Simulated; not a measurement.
A plane-wave DFT run (scalar-relativistic PAW potentials unless the input names others): input and command.

```yaml
crystal:
  lattice:
    - [3.1759371816, 3.1759371816, 0.0]
    - [-3.1759371816, 3.1759371816, 0.0]
    - [0.0, 0.0, 6.3518743631]
  atoms:
    - { symbol: K, position: [0.0, 0.0, 0.0] }
    - { symbol: K, position: [0.5, 0.5, 0.5] }
    - { symbol: Cl, position: [0.5, 0.5, 0.0] }
    - { symbol: Cl, position: [0.0, 0.0, 0.5] }
basis:
  ecutwfc: 500
kpoints:
  mp_grid: { grid: [6, 6, 4] }
hamiltonian:
  xc: r2scan
  hubbard: { sites: [{ species: Cl, l: f, u_eff: 4.0 }] }
scf:
  occupations: { method: gaussian, width: 0.02 }
  max_iter: 75
output:
  forces: true
  eigenvalues: true
  stress: true
```

```bash
dft run input.yaml --threads 1 --pin off --max-ram 1331MiB --backend cpu --events-out ev --progress --plain --runs-dir out
```

**Question.** What will the program do with this input?

**Answer.** The program refuses it, because of a U on a shell that isn't there (hamiltonian.hubbard: not typed → {"sites": [{"species": "Cl", "l": "f", "u_eff": 4.0}]}). Without that key it is accepted.

Abridged log:
```
Error: inconsistent input (hamiltonian.hubbard.sites[].l, hamiltonian.hubbard.sites[].shell): the file of Cl doesn't list 4f, and it can't be added: PBE doesn't bind the shell 4f of the free atom, whose level lies at +1.14 eV. Type an atom or ion with it (hamiltonian.pseudopotentials.projection_atoms), take another file or name another shell
```